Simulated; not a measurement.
A sound run on GdMg (Pm-3m), volume scaled by 1.12 (DFT, PBE, PAW with the program's default frozen-core files, scalar-relativistic):

```yaml
crystal:
  lattice:
    - [3.9712194891, 0.0, 0.0]
    - [0.0, 3.9712194891, 0.0]
    - [0.0, 0.0, 3.9712194891]
  atoms:
    - { symbol: Gd, position: [0.0, 0.0, 0.0], spin: 7.0 }
    - { symbol: Mg, position: [0.5, 0.5, 0.5] }
magnetization:
  spin_polarized: true
kpoints:
  mp_grid: { grid: [9, 9, 9] }
scf:
  occupations: { method: fermi_dirac, width: 0.05 }
hamiltonian:
  xc: pbe
  pseudopotentials: { kind: paw }
output:
  forces: true
  stress: true
  eigenvalues: true
  populations: true
```

It converged in 9 iterations. Site moments (μB): Gd1 7.19, Mg2 0.04. Cell moment 7.59 μB. Pressure -3.20 GPa.

The input is then changed, output keys apart:

```diff
-  occupations: { method: fermi_dirac, width: 0.05 }
+  occupations: { method: tetrahedron }
+basis:
+  xc_grid: 1
```

Task: What does the program do with it?

Result: Self-consistency was reached. Free energy -11256.1638 eV against -11256.1730 eV (not comparable, since the functional, the files or the filling changed), cell moment 7.60 μB, pressure -3.26 GPa.
```
Warning: output.forces, output.stress, relax.cell or npt_langevin: where a Kohn–Sham band that disperses or a degenerate level is filled in part under the method tetrahedron, the forces or the stress that this run publishes need not agree with its energy (scf.occupations.method in the input reference, under Limitations); prefer a smearing scheme for the forces or the stress
Gd: projections on atomic orbitals take those of the free atom [Kr 4d10] 4f7 5s2 5p6 5d1 6s2, of charge +0.00 (hamiltonian.pseudopotentials.projection_atoms); the dataset's partial waves leave at most 2.5e-4 of an orbital's norm unspanned inside its sphere
Engine: dft
Pseudopotentials: kind: paw
Pseudopotential: Gd, paw, valence charge 18, recommended cutoff 420 eV (normal), Gd.paw
Pseudopotential: Mg, paw, valence charge 10, recommended cutoff 420 eV (normal), Mg.paw
Functional definition: PBE
  parameter kappa = 0.804
  parameter beta = 0.06672455060314922
  exchange = pbe_x(kappa = kappa, mu = beta*pi^2/3)
  correlation = pbe_c(beta = beta)
Crystal: 2 atoms, lattice volume = 62.628 Å³
Basis set: ecut = 420 eV, 1237 PW (Γ)
Bands: 22, of which v1, the nominal top of the filled ones, is band 14 counted from 1 (13 counted from 0)
Symmetry: 48 space group operations
Space group: Pm-3m (ITA 221), of the structure as read, at distance tolerance 4.0e-5 Å
Magnetic group: BNS 221.92 (UNI 1594), of the structure as read, at distance tolerance 4.0e-5 Å
k-points: 35 of 729
[...]
  atom   1  Gd     0.00000000     0.00000000     0.00000000
  atom   2  Mg     0.00000000     0.00000000     0.00000000
  max |Σ_I F_I| component: 1.70e-29 eV/Å
--- Stress (GPa, compression-positive) ---
       -3.257383      -0.000000       0.000000
        0.000000      -3.257383       0.000000
       -0.000000       0.000000      -3.257383
  P = ⅓ Tr σ = -3.2574 GPa (-32.574 kbar)
--- Band table (eV; the first three rows and the last of 70) ---
  k-point 0 ↑: bands = ["-67.3402", "-37.2828", "-34.0941", "-34.0941", "-34.0941", "-14.6267", "-14.6267", "-14.6267", "2.7115", "3.3320", "3.3320", "3.3320", "3.3459", "3.3488", "3.3488", "3.3488", "7.6368", "7.6368", "11.2342", "11.2342", "11.2342", "12.4155"]
  k-point 1 ↑: bands = ["-67.3402", "-37.2821", "-34.0942", "-34.0941", "-34.0941", "-14.6443", "-14.6253", "-14.6253", "2.8583", "3.3272", "3.3334", "3.3334", "3.3450", "3.3468", "3.3505", "3.3505", "7.6327", "7.7004", "10.7841", "10.7841", "11.2626", "11.9219"]
  k-point 2 ↑: bands = ["-67.3402", "-37.2805", "-34.0945", "-34.0941", "-34.0941", "-14.6885", "-14.6216", "-14.6216", "3.2764", "3.3231", "3.3363", "3.3363", "3.3418", "3.3427", "3.3560", "3.3560", "7.4286", "7.8733", "10.1423", "10.1423", "11.3365", "11.4001"]
  k-point 34 ↓: bands = ["-67.3396", "-34.1127", "-34.0946", "-34.0946", "-34.0946", "-12.3933", "-12.3926", "-12.3926", "7.0971", "7.4181", "7.4181", "8.3034", "8.5405", "8.5431", "8.5431", "8.5545", "8.5636", "8.5636", "10.3226", "11.5659", "11.8481", "11.8481"]
--- Löwdin populations: 2 sites ---
  site symbol       q [e]    m [muB]
     0     Gd     18.5366     7.5390
     1     Mg      9.0516    -0.0294
  spilling = 0.014708 (of n_electrons = 28.000000)
```

Timing: of two timed runs behind this (inputs of 2 atoms), the shorter needed 8.8 s of wall time and the longer 13 s, on one thread of Arm Neoverse V1. Launch command: `dft run input.yaml --threads 1 --pin off --max-ram 3072MiB --backend cpu --events-out ev --progress --plain --runs-dir out`. The hosts were shared, so the times are rough. The program was a development build.
